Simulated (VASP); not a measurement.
Set up this calculation in VASP 6.6.1, as the native input.

```yaml
Task: single point
Functional: PBE
Potentials_or_basis: VASP PAW PBE potentials, release 64 (Hg, S)
Cutoff: 520 eV
k_mesh: 8 × 8 × 8
Occupations: gaussian, width 0.021 eV
Spin: no spin polarisation
Further_INCAR_settings: ALGO = Fast; EDIFF = 1e-06
```

The structure of HgS lies in POSCAR:

```
HgS
1.0
    0.0000000000      2.9258500000      2.9258500000
    2.9258500000      0.0000000000      2.9258500000
    2.9258500000      2.9258500000      0.0000000000
Hg S
1 1
Direct
    0.0000000000      0.0000000000      0.0000000000
    0.7500000000      0.7500000000      0.7500000000
```

Measurements of this composition are mostly on another form, of space group No. 152.

The input as run:

INCAR

```
SYSTEM = HgS
ALGO = Fast
EDIFF = 1E-6
ENCUT = 520
GGA = PE
ISIF = 2
ISMEAR = 0
LASPH = .TRUE.
LCHARG = .FALSE.
LREAL = .FALSE.
LWAVE = .FALSE.
NELM = 80
PREC = Accurate
SIGMA = 0.020999999999999998
```

KPOINTS

```
k-points
0
G
  8 8 8
  0 0 0
```

Potentials or basis: VASP PAW PBE potentials, release 64 (Hg, S).

Launch:

```bash
$ cat potpaw_PBE.64/Hg/POTCAR potpaw_PBE.64/S/POTCAR > POTCAR
$ mpirun -np 1 vasp_std > vasp.out
```

It gave:

| Item | Value |
| --- | --- |
| Pressure | 4.6 GPa |
| Band gap on the k mesh | none (metal or under the smearing width) |

Run time: 18 s on 1 thread of Intel(R) Xeon(R) Platinum 8375C CPU @ 2.90GHz (Ice Lake) (shared host), peak memory 0.18 GiB.
